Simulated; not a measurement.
**Sn2Ir: properties at the relaxed cell**

The task here is to estimate one member of a computed series from the others.

Computed with an electronic-structure code (DFT PBEsol, scalar-relativistic, plane waves, PAW, unless a step's input says otherwise).

1 further run of the same task is left out (set aside as unsound or not needed).

### Starting point

The structure is cubic, space group Fm-3m (No. 225). The conventional cell has a = 6.347 Å, b = 6.347 Å, c = 6.347 Å, α = 90.00°, β = 90.00°, γ = 90.00°. Sn (site symmetry -43m) is surrounded by 4 Ir at 2.75 Å. Ir (site symmetry m-3m) has 8 Sn at 2.75 Å in its first shell of neighbours.

As a file:

```
CELL_PARAMETERS angstrom
0.00000 3.17375 3.17375
3.17375 0.00000 3.17375
3.17375 3.17375 0.00000
ATOMIC_POSITIONS crystal
Sn 0.25000 0.25000 0.25000
Sn 0.75000 0.75000 0.75000
Ir 0.00000 0.00000 0.00000
```

This cell was relaxed beforehand with the same method: volume 21.31 Å³/atom, gap on the mesh none (metal).

The first run:

Contents of input.yaml:

```yaml
crystal:
  lattice:
    - [0.0, 3.1737453995, 3.1737453995]
    - [3.1737453995, 0.0, 3.1737453995]
    - [3.1737453995, 3.1737453995, 0.0]
  atoms:
    - { symbol: Sn, position: [0.25, 0.25, 0.25] }
    - { symbol: Sn, position: [0.75, 0.75, 0.75] }
    - { symbol: Ir, position: [0.0, 0.0, 0.0] }
basis:
  ecutwfc: 420
kpoints:
  mp_grid: { grid: [12, 12, 12] }
  band_path:
    path:
      - [[0.0, 0.0, 0.0], [0.5, 0.0, 0.5], [0.625, 0.25, 0.625]]
      - [[0.375, 0.375, 0.75], [0.0, 0.0, 0.0], [0.5, 0.5, 0.5], [0.5, 0.25, 0.75], [0.5, 0.0, 0.5]]
    npoints: 14
hamiltonian:
  xc: pbesol
scf:
  occupations: { method: gaussian, width: 0.1 }
  n_extra_bands: 7
output:
  forces: true
  stress: true
  eigenvalues: true
  populations: true
  dos: { projected: true, de: 0.02, nscf_kmesh: { grid: [18, 18, 18] } }
  bader: true
```

Run with:

```sh
dft run input.yaml --threads 1 --pin off --max-ram 2560MiB --backend cpu --events-out ev --progress --plain --runs-dir out
```

Among the steps run: Bands, states and charges; Back to the database's cell; The cell scaled to 0.97 of its volume; Volume × 1.03; Point at V/V0 = 0.94; The cell scaled to 1.06 of its volume; Point at V/V0 = 0.91; Point at V/V0 = 1.10; Point at V/V0 = 0.88.

One of the session's tables, all rows but one given; the rest of the session is left out.

It belongs to the step «Fit of the equation of state». 

```
volume (Å³/atom)  energy above the lowest point (meV/atom)  pressure (GPa)
          18.755                                     157.3           22.73
          19.394                                      81.9           15.31
          20.033                                         ?               ?
          20.673                                       7.8            4.11
          21.312                                       0.0           -0.01
          21.951                                       7.1           -3.45
          22.591                                      26.6           -6.32
          23.443                                      68.6           -9.41
```

Estimate the missing values for volume (Å³/atom) = 20.033.

Worked estimate for «energy above the lowest point (meV/atom)». A straight line through the neighbours (19.394, 81.9) and (20.673, 7.8) gives 81.9 + (7.8 − 81.9) × (20.033 − 19.394) / (20.673 − 19.394) = 44.9; a parabola fitted to 4 rows on both sides gives 33.6.

The run gave: energy above the lowest point (meV/atom): 33.6; pressure (GPa): 9.14. In «energy above the lowest point (meV/atom)» the line misses by +11.3 and the parabola by 0.0.

Wall times with 3 atoms in the input, where recorded: PBEsol single point (9 runs), 5.8 to 47 s each on one thread of Arm Neoverse V1; PBEsol cell relaxation, 57 s on one thread of Arm Neoverse N1. The times give a sense of scale, and aren't a controlled comparison. The hosts were shared, so the times are rough. The program was a development build.
